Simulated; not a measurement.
Bands of Mg

```
Mg
1.0
     3.20927    0.00000    0.00000
    -1.60464    2.77931    0.00000
     0.00000    0.00000    5.21033
Mg
2
Cartesian
  0.0000 1.8529 1.3026
  1.6046 0.9264 3.9077
```

Atom numbers follow the list: Mg1, Mg2.

The cell is COD entry 9008506, as deposited and not checked against the literature; nothing was relaxed.

Computed with DFT, r2SCAN, all-electron LAPW, scalar-relativistic.

Settings: a Γ-centred 12×12×7 k mesh, Fermi–Dirac smearing of 0.08 eV, basis error target 0.5 meV/atom, no spin polarisation.

Points in fractions of the reciprocal vectors of this cell: Γ (0, 0, 0), M (0.5, 0, 0), K (0.333, 0.333, 0), A (0, 0, 0.5), L (0.5, 0, 0.5), H (0.333, 0.333, 0.5). The path joins them by straight lines in the order Γ–M–K–Γ–A–L–H–A–L; legs that retrace an earlier one aren't tabulated. Energies are in eV from the Fermi level.

Question: List the levels at L between -5 and 1.5 eV.

Answer: -1.19 (×2), -0.34 (×2).

Question: List the levels at H between -5 and 1.5 eV.

Answer: 0.22 (×2), 0.65 (×2).

Question: List the levels at K between -5 and 1.5 eV.

Answer: -0.73, -0.54 (×2).

Question: What is the band gap?

Answer: none: bands cross the Fermi level, a metal.

Timing: the run behind this (2 atoms in its input) took 5 s of wall time on one thread (processor not recorded). The program was a development build.
